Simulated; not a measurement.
**Ca$_{3}$PbO: how the free axis answers a strain**

Ca$_{3}$PbO, Pm-3m, a = 4.799 Å. The structure is a COD entry; whether it is the stable form wasn't checked. The program: PBEsol, PAW, 420 eV, Γ-centred 8×8×8 mesh on 5 atoms, Gaussian smearing 0.10 eV; no spin polarisation. Series: biaxial strain in the a-b plane, c and atoms relaxed; x is the strain in per cent. y is the change of c in per cent of 4.799 Å.

| x (%) | y (%) |
| --- | --- |
| -3.0 | 1.66 |
| -2.0 | 1.08 |
| -1.0 | 0.53 |
| 0.0 | 0.00 |
| 1.0 | -0.51 |
| 2.0 | ? |
| 3.0 | -1.50 |

Problem. Fit y = c1 x + c2 x² to the other rows, say what c1 measures, and predict the missing y.

Solution. Least squares on the rows shown. y = −0.5254 x + 0.008759 x². With no stress along c, c1 = −2C12/C11 = -0.525. At x = 2.0 the fit asked for gives -1.02 %. The run gave -1.01 %, so the fit is 0.01 % too low, within twice the rms miss on the fitted rows (0.005 %).

Spin–orbit coupling is left out, which can shift energies with elements as heavy as these.

Wall times with 5 atoms in the input, where recorded: PBEsol single point, 7.7 s; PBEsol cell relaxation (6 runs), 45 to 62 s each. They ran on one thread of Arm Neoverse V1. This isn't a like-for-like benchmark. The hosts were shared, and the program was a development build.
